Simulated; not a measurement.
TiSi: the effect of functional

The system is TiSi.

```
Ti Si
1.0
     3.74761    0.00000    0.00000
     0.00000    1.78228    2.11057
     0.00000   -1.78228    2.11057
Ti Si
1 1
Direct
  0.00000 0.04484 0.04484
  0.50000 0.55666 0.55666
```

The cell comes from a database or a generator and needn't be the stable form of this composition.

The cell isn't the ideal one: volume scaled by 0.96.

Alike in all runs:

```yaml
Program: an electronic-structure code
Task: single point
Potentials_or_basis: all-electron LAPW, scalar-relativistic
Basis_error_allowed: 0.001 eV/atom
k_mesh: 7 × 10 × 10
Occupations: fermi-dirac, width 0.05 eV
Spin: no spin polarisation
```

One run gave: pressure 1.3 GPa; largest force 0.05 eV/Å. Which functional did it use?
A. r2SCAN
B. PBEsol
C. LDA

B.

| functional | cutoff | pressure (GPa) | largest force (eV/Å) |
| --- | --- | --- | --- |
| LDA | 244 eV (chosen from the basis error) | -2.6 | 0.04 |
| PBEsol | 244 eV (chosen from the basis error) | 1.3 | 0.05 |
| r2SCAN | 245 eV (chosen from the basis error) | 4.0 | 0.06 |

Wall-clock times with 2 atoms in the input: PBEsol single point, 39 s; LDA single point, 42 s; r2SCAN single point, 45 s. They ran on one thread of Arm Neoverse N1. The times give a sense of scale, and aren't a controlled comparison. The hosts were shared, and the program was a development build.
